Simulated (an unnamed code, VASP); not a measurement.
# Two plane-wave programs on HfS2

INCAR

```
  ALGO = Fast
  EDIFF = 1E-7
  ENCUT = 520
  GGA = PE
  ISIF = 2
  ISMEAR = 0
  LASPH = True
  LCHARG = True
  LELF = True
  LREAL = False
  LWAVE = False
  NELM = 80
  PREC = Accurate
  SIGMA = 0.02
```

Contents of KPOINTS:

```
k-points
0
Gamma
  8 8 5
```

Contents of POSCAR:

```
HfS2
1.0
    3.6396641800      0.0000000000      0.0000000000
   -1.8198320900      3.1520416411      0.0000000000
    0.0000000000      0.0000000000      6.0555624700
Hf S
1 2
Direct
    0.0000000000      0.0000000000      0.0000000000
    0.3333333333      0.6666666667      0.2360479500
    0.6666666667      0.3333333333      0.7639520500
```

input.yaml

```yaml
crystal:
  lattice:
    - [3.63966418, 0.0, 0.0]
    - [-1.81983209, 3.1520416411, 0.0]
    - [0.0, 0.0, 6.05556247]
  atoms:
    - { symbol: Hf, position: [0.0, 0.0, 0.0] }
    - { symbol: S, position: [0.3333333333, 0.6666666667, 0.23604795] }
    - { symbol: S, position: [0.6666666667, 0.3333333333, 0.76395205] }
hamiltonian:
  xc: pbe
  pseudopotentials: { kind: paw }
kpoints:
  mp_grid: { grid: [8, 8, 5] }
scf:
  occupations: { method: gaussian, width: 0.02 }
output:
  forces: true
  stress: true
  eigenvalues: true
```

The cell is a database's computed one.

Alike in both runs: functional PBE; k mesh 8 × 8 × 5; occupations gaussian, width 0.02 eV; no spin polarisation.

|  | VASP | unnamed code |
| --- | --- | --- |
| version | VASP 6.6.1 | unnamed code |
| potentials or method | VASP PAW PBE potentials, release 64 (Hf_pv, S) | unnamed-code PAW |
| plane-wave cutoff (eV) | 520 | 420 |
| valence electrons in the cell | 22 | 38 |
| task | electron localisation function | single point |

|  | VASP | unnamed code | unnamed code less VASP |
| --- | --- | --- | --- |
| gap on the k mesh at the Fermi level (eV) | 1.22 | 1.20 | -0.017 |
| least direct gap on the mesh (eV) | 1.93 | 1.92 | -0.012 |
| pressure (GPa) | 1.3 | 1.9 | +0.56 |
| largest component of the traceless stress (GPa) | 0.65 | 0.56 | -0.087 |
| rms of the force components (eV/Å) | 0.070 | 0.102 | +0.0316 |

Atom by atom the forces differ by 0.032 eV/Å (rms over components). The two sets of potentials don't hold the same shells in valence.

Caveats: spin-orbit coupling is left out, which moves the levels of the heavy elements; this functional lacks dispersion, which binds the layers, so the pressure and a relaxed spacing across them are unreliable; an odd mesh through Γ misses points on the zone boundary, where band edges often lie (VASP); odd divisions of the mesh miss points on the zone boundary, where band edges often lie, so the gap on the mesh can be too wide (unnamed code).

Time and hardware:

- unnamed code: 2.3 s of wall time on 2 threads of an Intel Xeon at 2.7 GHz, started by `dft run input.yaml --threads 2 --pin off --max-ram 5632MiB --backend cpu --events-out ev --progress --plain --runs-dir out`.

Each time is that of a single run on a shared host, so it is rough. A run may also have computed things that aren't shown. The unnamed code was a development build. These times show the scale of the cost.
